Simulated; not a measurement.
# Bi2TeSe2 (Skippenite) (R-3m): notebook

The runs below take Bi2TeSe2 (Skippenite) through band structure, with LDA, PBE, PBEsol.

Program: an electronic-structure code. These are calculated values, not measurements. Logs are shortened: lines on timing, memory, paths and dates and some standing lists are left out, and cuts for length are marked.

## Step 1: The crystal as given

Symmetry: R-3m, No. 166, trigonal system. Conventional cell: a = 4.183 Å, b = 4.183 Å, c = 29.137 Å, α = 90.00°, β = 90.00°, γ = 120.00°. Around Bi (site symmetry 3m) lie 3 Se at 2.93 Å and 3 Te at 3.06 Å. Around Te (site symmetry -3m) lie 6 Bi at 3.06 Å. Around Se (site symmetry 3m) lie 3 Bi at 2.93 Å.

## Step 2: Band structure, LDA

The input, input.yaml:

```yaml
crystal:
  lattice:
    - [2.0915, 1.207528088, 9.7123333333]
    - [-2.0915, 1.207528088, 9.7123333333]
    - [0.0, -2.415056176, 9.7123333333]
  atoms:
    - { symbol: Bi, position: [0.60194, 0.60194, 0.60194] }
    - { symbol: Bi, position: [0.39806, 0.39806, 0.39806] }
    - { symbol: Te, position: [0.0, 0.0, 0.0] }
    - { symbol: Se, position: [0.7884, 0.7884, 0.7884] }
    - { symbol: Se, position: [0.2116, 0.2116, 0.2116] }
hamiltonian:
  xc: lda
  pseudopotentials: { kind: paw }
kpoints:
  mp_grid: { grid: [7, 7, 7] }
  band_path:
    path:
      - [[0.0, 0.0, 0.0], [0.5, 0.0, 0.0], [0.5, 0.1769718581, -0.1769718581]]
      - [[0.8230281419, 0.5, 0.1769718581], [0.5, 0.5, 0.5], [0.0, 0.0, 0.0], [0.3384859291, 0.0, -0.3384859291]]
      - [[0.6615140709, 0.3384859291, 0.0], [0.5, 0.5, 0.0], [0.6615140709, 0.6615140709, 0.1769718581], [0.5, 0.5, 0.5]]
      - [[0.5, 0.0, 0.0], [0.8230281419, 0.3384859291, 0.3384859291]]
    npoints: 14
scf:
  occupations: { method: fermi_dirac, width: 0.05 }
  n_extra_bands: 12
output:
  forces: true
  stress: true
  eigenvalues: true
  fatbands: true
```

Potentials or basis: built-in PAW.

On the command line:

```sh
dft run input.yaml --threads 2 --pin off --max-ram 5632MiB --backend cpu --events-out ev --progress --plain --runs-dir out
```

What it wrote:

```text
Warning: RAYON_NUM_THREADS=2 ignored (pool sized by the plan → 2); use --threads N
basis.fft_grid_basis auto: the FFT boxes are laid along the combinations [[1, 0, -1], [0, 1, -1], [0, 0, 1]] of the cell's own vectors, 4.183, 4.183 and 10.008 Å long. The dense box has 30×30×72 points. Along the cell's own vectors, as sized, it would have 72×72×72, 5.76 times as many. Of the 12 symmetry operations that the crystal satisfies within crystal.symmetry.tolerance (time reversal apart; of a slab, those that keep its plane) the dense box along the cell's own vectors carries 12, and the one as laid loses 8 of those. basis.fft_grid_basis: typed keeps the cell's own vectors: state it where this run's energies or levels are differenced outside the engine with another run's, or held beside a run that keeps those vectors.
scf.n_extra_bands = 12 over 39 filled bands (N_el = 78.0): the run solves 51 bands
Engine: dft, x86_64-unknown-linux-gnu
Pseudopotentials: kind: paw
Pseudopotential: Bi, paw, valence charge 15, recommended cutoff 420 eV (normal), Bi.paw
Pseudopotential: Te, paw, valence charge 16, recommended cutoff 420 eV (normal), Te.paw
Pseudopotential: Se, paw, valence charge 16, recommended cutoff 420 eV (normal), Se.paw
Functional definition: SPW92
  exchange = slater_x
  correlation = pw_c
Crystal: 5 atoms, lattice volume = 147.174 Å³
Basis set: ecut = 420 eV, 2835 PW (Γ), FFT grids on a1−a3, a2−a3, a3
Bands: 51, of which v1, the nominal top of the filled ones, is band 39 counted from 1 (38 counted from 0)
Symmetry: 12 space group operations
Space group: R-3m (ITA 166), of the structure as read, at distance tolerance 5.3e-5 Å
k-points: 44 of 343
Non-local potential: Bi, projectors of the file, l = 0: 2, l = 1: 2, l = 2: 2, l = 3: 2
Non-local potential: Te, projectors of the file, l = 0: 2, l = 1: 2, l = 2: 2, l = 3: 2
Non-local potential: Se, projectors of the file, l = 0: 2, l = 1: 2, l = 2: 3, l = 3: 1
PAW form: soft (Blöchl's): semilocal exchange-correlation on the pseudo side does not see the compensation charge
PAW frozen core: Bi, regenerated for the run's functional, and the local potential with it (the file was generated under x = pbe(κ = 0.804, μ = 0.2195149727645171), c = pbe(β = 0.06672455060314922))
PAW frozen core: Te, regenerated for the run's functional, and the local potential with it (the file was generated under x = pbe(κ = 0.804, μ = 0.2195149727645171), c = pbe(β = 0.06672455060314922))
PAW frozen core: Se, regenerated for the run's functional, and the local potential with it (the file was generated under x = pbe(κ = 0.804, μ = 0.2195149727645171), c = pbe(β = 0.06672455060314922))
PAW one-centre angular grid: Bi, 590 points (default); XC on 64 Gauss nodes
PAW one-centre angular grid: Te, 590 points (default); XC on 64 Gauss nodes
PAW one-centre angular grid: Se, 590 points (default); XC on 64 Gauss nodes
Initial density: superposition of atomic densities (neutral atoms: chi_scale 0, normalization atom), corrected by the library's trained network
Initial wavefunctions: pseudopotential atomic-orbital guess
Functional: x = slater, c = lda
SCF iter   1: F=—  HF=-41766.534089 eV  |F-HF|=—  |Δ(HF+E_count)|=         —  Δρ=4.40e-3  dr2=3.56e-2  ethr=1.77e-3  ⟨swp⟩=8.6  Hψ=10590  notcnv=0  defer=58
preconditioner: auto → Resta (q_TF=auto, 2.454 Å⁻¹)  ε∞=3.3  [insulator: Δε(μ)=0.348 eV  Ē_g=10.623 eV  σ=0.050 eV  W_gap=0.94  n_scr=42 (ndim 8)  ℏωp=16.2 eV  f_vac=0.036  D(μ)=0.01/eV (n_scr^D=0)  ε∞_Penn≈3.3]
SCF iter   2: F=—  HF=-41766.527472 eV  |F-HF|=—  |Δ(HF+E_count)|=   6.62e-3  Δρ=2.46e-3  dr2=1.06e-2  ethr=4.57e-5  ⟨swp⟩=2.0  Hψ=2958  notcnv=0  defer=173
SCF iter   3: F=—  HF=-41766.526422 eV  |F-HF|=—  |Δ(HF+E_count)|=   1.05e-3  Δρ=1.29e-3  dr2=5.10e-3  ethr=1.36e-5  ⟨swp⟩=2.0  Hψ=2403  notcnv=0  defer=173
SCF iter   4: F=—  HF=-41766.525789 eV  |F-HF|=—  |Δ(HF+E_count)|=   6.33e-4  Δρ=2.81e-4  dr2=1.53e-4  ethr=6.54e-6  ⟨swp⟩=1.2  Hψ=2095  notcnv=0  defer=173
SCF iter   5: F=—  HF=-41766.525773 eV  |F-HF|=—  |Δ(HF+E_count)|=   1.63e-5  Δρ=5.56e-5  dr2=5.69e-6  ethr=1.96e-7  ⟨swp⟩=2.8  Hψ=3801  notcnv=0  defer=173
SCF iter   6: F=—  HF=-41766.525782 eV  |F-HF|=—  |Δ(HF+E_count)|=   9.85e-6  Δρ=2.20e-5  dr2=9.41e-7  ethr=7.29e-9  ⟨swp⟩=2.0  Hψ=3744  notcnv=0  defer=173
SCF iter   7: F=-41766.525783 eV  HF=-41766.525783 eV  |F-HF|=3.53e-8  |Δ(HF+E_count)|=   3.53e-7  Δρ=5.92e-6  dr2=8.43e-8  ethr=1.28e-10  ⟨swp⟩=11.0  Hψ=12597  notcnv=0
SCF 1 converged in 7 iterations: F = -41766.525783 eV  dr2 = 8.43e-8
NSCF: frozen V_eff on 130 k-points
SCF converged after 7 iterations
Free energy (F): -41766.525783 eV
Harris-Foulkes:  -41766.525783 eV  (|F-HF|=3.53e-8)
Internal energy: -41766.525691 eV  (E = F + TS)
E sigma→0 (E₀):  -41766.525737 eV
Entropy (-TS):   -0.000091 eV (-0.018 meV/atom)
Fermi energy:    9.273751 eV
--- Per-component energies (eV) ---
  E_band       = -1226.569380
  E_kinetic    = 1025.750173
  E_local      = -9183.207311  (includes V_loc(G=0)·N_el)
  E_nonlocal   = -351.324244
  E_hartree    = 4205.168887
  E_xc         = -634.160583
  E_vxc        = -593.589738  (∫ρ·V_xc dr)
  E_paw        = -28869.526217  (= ΣΔE_a)
  E_vpaw       = -534.548953  (= ΣTr[D̂ρ^β])
  E_aug_tail   = -0.002462  (compensation charges beyond the density's cutoff)
  E_ewald      = -7964.327552
  E_core_change = 5.103616  (= ΣΔE_core)
  E_smearing   = -0.000091  (= −TS)
  E_closure    = -0.000000  (closes the sum)
  Σ components = -41766.525783   (vs F -41766.525783, Δ=0.00e0)
--- Forces (eV/Å), atoms counted from 1 ---
  atom   1  Bi     0.00000000     0.00000000    -1.77993070
  atom   2  Bi     0.00000000    -0.00000000     1.77993070
  atom   3  Te     0.00000000     0.00000000     0.00000000
  atom   4  Se     0.00000000     0.00000000    -0.61697134
  atom   5  Se     0.00000000    -0.00000000     0.61697134
  max |Σ_I F_I| component: 2.22e-16 eV/Å
--- Stress (GPa, compression-positive) ---
        0.398464       0.000000       0.000000
        0.000000       0.398464      -0.000000
        0.000000      -0.000000       0.475423
  P = ⅓ Tr σ = 0.4241 GPa (4.241 kbar)
--- Band table (eV; the first three rows and the last of 44) ---
  k-point 0: bands = ["-38.3045", "-38.3044", "-38.3021", "-38.3021", "-38.3014", "-38.3014", "-38.2907", "-38.2907", "-38.2907", "-38.2907", "-27.6353", "-27.6353", "-27.6322", "-27.6092", "-27.6092", "-13.8803", "-13.8803", "-13.8748", "-13.8748", "-13.8626", "-13.8601", "-13.8566", "-13.8566", "-13.8526", "-13.8526", "-5.1692", "-4.2961", "-3.3371", "-0.8880", "0.9006", "7.0036", "7.0458", "7.1925", "7.1925", "7.5489", "7.5489", "8.1566", "8.1566", "9.0706", "9.4609", "10.0522", "10.0522", "11.2758", "11.7111", "11.7111", "14.4981", "15.3119", "15.3402", "15.3402", "15.9586", "16.8179"]
  k-point 1: bands = ["-38.3045", "-38.3044", "-38.3021", "-38.3020", "-38.3014", "-38.3014", "-38.2907", "-38.2907", "-38.2907", "-38.2907", "-27.6355", "-27.6354", "-27.6319", "-27.6092", "-27.6088", "-13.8839", "-13.8777", "-13.8772", "-13.8717", "-13.8610", "-13.8590", "-13.8564", "-13.8558", "-13.8538", "-13.8515", "-4.9726", "-4.1467", "-3.2112", "-0.9591", "0.6320", "5.8737", "6.1886", "6.6380", "6.6802", "7.5451", "7.9588", "7.9609", "8.0127", "8.5043", "10.4315", "10.6133", "10.7662", "11.2310", "11.7633", "12.2608", "13.7997", "14.6634", "15.6497", "16.1733", "16.7009", "17.0563"]
  k-point 2: bands = ["-38.3045", "-38.3044", "-38.3021", "-38.3020", "-38.3015", "-38.3014", "-38.2908", "-38.2907", "-38.2907", "-38.2906", "-27.6359", "-27.6354", "-27.6314", "-27.6091", "-27.6078", "-13.8930", "-13.8855", "-13.8733", "-13.8666", "-13.8641", "-13.8589", "-13.8525", "-13.8506", "-13.8482", "-13.8475", "-4.4035", "-3.7534", "-2.8945", "-1.2802", "-0.1012", "4.4556", "5.6557", "5.6929", "5.9904", "6.8743", "6.9075", "8.0380", "8.0991", "8.5809", "10.2972", "10.7388", "10.9147", "12.2886", "12.5155", "12.8344", "13.7103", "15.3246", "15.7675", "16.6994", "17.2288", "17.5686"]
  k-point 43: bands = ["-38.3045", "-38.3044", "-38.3021", "-38.3020", "-38.3014", "-38.3014", "-38.2907", "-38.2907", "-38.2907", "-38.2907", "-27.6355", "-27.6354", "-27.6319", "-27.6092", "-27.6088", "-13.8839", "-13.8777", "-13.8772", "-13.8717", "-13.8609", "-13.8590", "-13.8564", "-13.8558", "-13.8538", "-13.8515", "-4.8709", "-4.4181", "-2.8713", "-1.2738", "0.7940", "5.7706", "6.4418", "6.6964", "6.7547", "7.2866", "7.3356", "8.1610", "8.2518", "8.9055", "9.8622", "10.3691", "10.8693", "11.5734", "11.9310", "12.3201", "13.9916", "14.8135", "15.6403", "15.7117", "16.2469", "16.7131"]
```

It took 49 s on 2 threads of Intel Xeon at 2.70GHz, shared host; peak memory 0.74 GiB.

What came out:

```yaml
Free_energy: -41766.5258 eV
Pressure: 0.4 GPa
Largest_force: 1.780 eV/Å
Band_gap_on_the_k_mesh: 0.39 eV, direct
Band_gap_along_the_path: 0.39 eV, direct
```

Forces on the atoms (eV/Å):
```
Bi   0.000  0.000 -1.780
Bi   0.000  0.000  1.780
Te   0.000  0.000  0.000
Se   0.000  0.000 -0.617
Se   0.000  0.000  0.617
```

Stress tensor (GPa, compression positive):
```
0.40 0.00 0.00
0.00 0.40 0.00
0.00 0.00 0.48
```

Levels at the corners of the path, in eV from the valence-band top:
| point | band 36 | band 37 | band 38 | band 39 | band 40 | band 41 | band 42 | band 43 |
| --- | --- | --- | --- | --- | --- | --- | --- | --- |
| Γ | -1.52 | -0.91 | -0.91 | 0.00 | 0.39 | 0.98 | 0.98 | 2.21 |
| L | -2.63 | -2.11 | -0.96 | -0.47 | 0.84 | 1.44 | 2.71 | 3.39 |
| B1 | -2.53 | -1.78 | -0.89 | -0.63 | 1.60 | 1.82 | 2.54 | 4.11 |
| B | -2.53 | -1.78 | -0.89 | -0.63 | 1.60 | 1.82 | 2.54 | 4.11 |
| Z | -1.31 | -1.17 | -1.17 | -0.46 | 0.91 | 1.26 | 1.26 | 1.91 |
| Γ | -1.52 | -0.91 | -0.91 | 0.00 | 0.39 | 0.98 | 0.98 | 2.21 |
| X | -2.86 | -1.61 | -1.12 | -0.57 | 1.53 | 2.20 | 2.31 | 4.37 |
| Q | -2.86 | -1.61 | -1.12 | -0.57 | 1.53 | 2.20 | 2.31 | 4.37 |
| F | -1.86 | -1.73 | -1.49 | -0.88 | 1.28 | 1.81 | 2.05 | 3.16 |
| P1 | -2.31 | -1.32 | -1.26 | -1.09 | 1.43 | 1.69 | 1.87 | 3.11 |
| Z | -1.31 | -1.17 | -1.17 | -0.46 | 0.91 | 1.26 | 1.26 | 1.91 |
| L | -2.63 | -2.11 | -0.96 | -0.47 | 0.84 | 1.44 | 2.71 | 3.39 |
| P | -2.31 | -1.32 | -1.26 | -1.09 | 1.43 | 1.69 | 1.87 | 3.11 |

Caveat: spin-orbit coupling is left out, which as a rule narrows the gap of such compounds by several tenths of an eV; the PAW data sets come from PBE, with cores solved anew for the run's functional, which leaves a small shift of forces and pressure; forces of over 1 eV/Å show positions far from the minimum, so gaps and moduli don't describe the material at rest. LDA gaps usually lie below the measured ones, often by a third to a half.

## Step 3: Band structure, PBE

input.yaml, as its differences from that of step 2:

```diff
@@ -12,3 +12,3 @@
 hamiltonian:
-  xc: lda
+  xc: pbe
   pseudopotentials: { kind: paw }
@@ -30,2 +30,2 @@
   eigenvalues: true
-  fatbands: true
+  fatbands: false
```

Potentials or basis: built-in PAW.

On the command line:

```sh
dft run input.yaml --threads 2 --pin off --max-ram 5632MiB --backend cpu --events-out ev --progress --plain --runs-dir out
```

It took 34 s on 2 threads of Intel Xeon at 2.70GHz, shared host; peak memory 0.75 GiB.

The run converged. Its results:

```yaml
Free_energy: -42712.2714 eV
Pressure: 4.7 GPa
Largest_force: 1.853 eV/Å
Band_gap_on_the_k_mesh: 0.49 eV, direct
Band_gap_along_the_path: 0.49 eV, direct
```

Forces on the atoms (eV/Å):
```
Bi   0.000  0.000 -1.853
Bi   0.000  0.000  1.853
Te   0.000  0.000  0.000
Se   0.000  0.000 -0.471
Se   0.000  0.000  0.471
```

Stress tensor (GPa, compression positive):
```
4.62 0.00 0.00
0.00 4.62 0.00
0.00 0.00 4.95
```

Levels at the corners of the path, in eV from the valence-band top:
```
point  band 35  band 36  band 37  band 38  band 39  band 40  band 41  band 42  band 43  band 44
    Γ    -1.54    -1.54    -0.95    -0.95     0.00     0.49     1.01     1.01     2.27     2.69
    L    -2.84    -2.64    -2.11    -1.00    -0.48     0.92     1.47     2.74     3.38     3.59
   B1    -3.21    -2.53    -1.79    -0.91    -0.63     1.67     1.87     2.58     4.17     4.82
    B    -3.21    -2.53    -1.79    -0.91    -0.63     1.67     1.87     2.58     4.17     4.82
    Z    -1.33    -1.29    -1.21    -1.21    -0.44     0.97     1.28     1.28     1.99     2.41
    Γ    -1.54    -1.54    -0.95    -0.95     0.00     0.49     1.01     1.01     2.27     2.69
    X    -2.92    -2.85    -1.63    -1.12    -0.58     1.59     2.24     2.35     4.42     4.47
    Q    -2.92    -2.85    -1.63    -1.12    -0.58     1.59     2.24     2.35     4.42     4.47
    F    -2.26    -1.85    -1.72    -1.51    -0.89     1.34     1.86     2.07     3.16     3.36
   P1    -2.38    -2.30    -1.35    -1.27    -1.07     1.49     1.73     1.89     3.13     3.58
    Z    -1.33    -1.29    -1.21    -1.21    -0.44     0.97     1.28     1.28     1.99     2.41
    L    -2.84    -2.64    -2.11    -1.00    -0.48     0.92     1.47     2.74     3.38     3.59
    P    -2.38    -2.30    -1.35    -1.27    -1.07     1.49     1.73     1.89     3.13     3.58
```

Caveat: spin-orbit coupling is left out, which as a rule narrows the gap of such compounds by several tenths of an eV; forces of over 1 eV/Å show positions far from the minimum, so gaps and moduli don't describe the material at rest. PBE gaps usually lie below the measured ones, often by a third to a half.

## Step 4: Band structure, PBEsol

input.yaml, as its differences from that of step 3:

```diff
@@ -12,3 +12,3 @@
 hamiltonian:
-  xc: pbe
+  xc: pbesol
   pseudopotentials: { kind: paw }
```

Potentials or basis: built-in PAW.

On the command line:

```sh
dft run input.yaml --threads 2 --pin off --max-ram 5632MiB --backend cpu --events-out ev --progress --plain --runs-dir out
```

What it wrote:

```text
Warning: RAYON_NUM_THREADS=2 ignored (pool sized by the plan → 2); use --threads N
basis.fft_grid_basis auto: the FFT boxes are laid along the combinations [[1, 0, -1], [0, 1, -1], [0, 0, 1]] of the cell's own vectors, 4.183, 4.183 and 10.008 Å long. The dense box has 30×30×72 points. Along the cell's own vectors, as sized, it would have 72×72×72, 5.76 times as many. Of the 12 symmetry operations that the crystal satisfies within crystal.symmetry.tolerance (time reversal apart; of a slab, those that keep its plane) the dense box along the cell's own vectors carries 12, and the one as laid loses 8 of those. basis.fft_grid_basis: typed keeps the cell's own vectors: state it where this run's energies or levels are differenced outside the engine with another run's, or held beside a run that keeps those vectors.
[... 77 lines left out ...]
  k-point 2: bands = ["-37.9952", "-37.9951", "-37.9926", "-37.9925", "-37.9920", "-37.9919", "-37.9807", "-37.9806", "-37.9806", "-37.9805", "-27.5097", "-27.5092", "-27.5060", "-27.4840", "-27.4826", "-13.7651", "-13.7578", "-13.7456", "-13.7394", "-13.7389", "-13.7340", "-13.7282", "-13.7257", "-13.7239", "-13.7227", "-4.1892", "-3.5330", "-2.6768", "-1.0292", "0.1624", "4.6136", "5.8238", "5.8641", "6.1552", "7.0438", "7.0899", "8.2055", "8.2623", "8.7672", "10.5080", "10.9386", "11.1280", "12.5101", "12.7367", "12.9448", "13.9385", "15.4657", "15.9282", "16.8117", "17.3805", "17.7131"]
  k-point 43: bands = ["-37.9953", "-37.9952", "-37.9926", "-37.9925", "-37.9919", "-37.9919", "-37.9807", "-37.9806", "-37.9806", "-37.9806", "-27.5093", "-27.5092", "-27.5065", "-27.4840", "-27.4836", "-13.7562", "-13.7502", "-13.7495", "-13.7441", "-13.7364", "-13.7346", "-13.7317", "-13.7310", "-13.7289", "-13.7266", "-4.6591", "-4.2024", "-2.6549", "-1.0269", "1.0705", "5.9397", "6.6157", "6.8641", "6.9326", "7.4576", "7.5092", "8.3380", "8.4135", "9.0885", "10.0799", "10.5703", "11.0817", "11.7845", "12.1469", "12.5356", "14.0981", "14.9354", "15.7469", "15.8713", "16.4099", "16.8939"]
```

bands.tsv:

```text
[... 153 lines left out ...]
5.370339	-47.467656	-47.467610	-47.465095	-47.464893	-47.464554	-47.464318	-47.453159	-47.453036	-47.453030	-47.452921	-36.982498	-36.981742	-36.977994	-36.956382	-36.954147	-23.246388	-23.237893	-23.218123	-23.215103	-23.209616	-23.208938	-23.194215	-23.190420	-23.189591	-23.188605	-12.611135	-12.460443	-12.089260	-11.163583	-10.146995	-5.770429	-4.225579	-4.112334	-3.811818	-2.605739	-2.533547	-1.562746	-1.491457	-1.307266	1.228932	1.488255	1.664431	2.841327	3.320588	3.678900	5.285728	5.747441	7.703818	8.883399	9.211786	9.820836
```

It took 35 s on 2 threads of Intel Xeon at 2.70GHz, shared host; peak memory 0.76 GiB.

Results:

- Free energy: -42235.0734 eV
- Pressure: 1.9 GPa
- Largest force: 1.791 eV/Å
- Band gap on the k mesh: 0.43 eV, direct
- Band gap along the path: 0.43 eV, direct

Forces on the atoms (eV/Å):
```
Bi   0.000  0.000 -1.791
Bi   0.000  0.000  1.791
Te   0.000  0.000  0.000
Se   0.000  0.000 -0.564
Se   0.000  0.000  0.564
```

Levels at the corners of the path, in eV from the valence-band top:
| point | band 36 | band 37 | band 38 | band 39 | band 40 | band 41 | band 42 | band 43 |
| --- | --- | --- | --- | --- | --- | --- | --- | --- |
| Γ | -1.53 | -0.93 | -0.93 | 0.00 | 0.43 | 1.00 | 1.00 | 2.23 |
| L | -2.64 | -2.12 | -0.98 | -0.48 | 0.87 | 1.46 | 2.73 | 3.32 |
| B1 | -2.54 | -1.79 | -0.90 | -0.63 | 1.64 | 1.85 | 2.57 | 4.15 |
| B | -2.54 | -1.79 | -0.90 | -0.63 | 1.64 | 1.85 | 2.57 | 4.15 |
| Z | -1.31 | -1.19 | -1.19 | -0.45 | 0.93 | 1.27 | 1.27 | 1.94 |
| Γ | -1.53 | -0.93 | -0.93 | 0.00 | 0.43 | 1.00 | 1.00 | 2.23 |
| X | -2.87 | -1.63 | -1.12 | -0.57 | 1.56 | 2.23 | 2.34 | 4.41 |
| Q | -2.87 | -1.63 | -1.12 | -0.57 | 1.56 | 2.23 | 2.34 | 4.41 |
| F | -1.86 | -1.74 | -1.50 | -0.89 | 1.30 | 1.83 | 2.07 | 3.09 |
| P1 | -2.31 | -1.34 | -1.27 | -1.09 | 1.45 | 1.71 | 1.89 | 3.06 |
| Z | -1.31 | -1.19 | -1.19 | -0.45 | 0.93 | 1.27 | 1.27 | 1.94 |
| L | -2.64 | -2.12 | -0.98 | -0.48 | 0.87 | 1.46 | 2.73 | 3.32 |
| P | -2.31 | -1.34 | -1.27 | -1.09 | 1.45 | 1.71 | 1.89 | 3.06 |

Caveat: spin-orbit coupling is left out, which as a rule narrows the gap of such compounds by several tenths of an eV; the PAW data sets come from PBE, with cores solved anew for the run's functional, which leaves a small shift of forces and pressure; forces of over 1 eV/Å show positions far from the minimum, so gaps and moduli don't describe the material at rest.

## Step 5: Overview

| level | gap on the mesh (eV) | pressure (GPa) | largest force (eV/Å) |
| --- | --- | --- | --- |
| LDA | 0.39 | 0.4 | 1.78 |
| PBE | 0.49 | 4.7 | 1.85 |
| PBEsol | 0.43 | 1.9 | 1.79 |

Alike in all rows: task band structure; potentials or basis built-in PAW; no spin polarisation; cell as given; k mesh 7 × 7 × 7; cutoff (eV) 420; smearing fermi-dirac 0.05 eV.

On the cell as given the gap runs from 0.39 eV (LDA) to 0.49 eV (PBE). The pressure there spans 0.4 GPa (LDA) to 4.7 GPa (PBE); a positive pressure means that this level wants a larger cell, a negative one a smaller.

Caveats: spin-orbit coupling is left out, which as a rule narrows the gap of such compounds by several tenths of an eV; forces of over 1 eV/Å show positions far from the minimum, so gaps and moduli don't describe the material at rest; the PAW data sets come from PBE, with cores solved anew for the run's functional, which leaves a small shift of forces and pressure (some runs).

Total energies depend on the potentials used, so only differences within one code and one set of settings carry meaning.
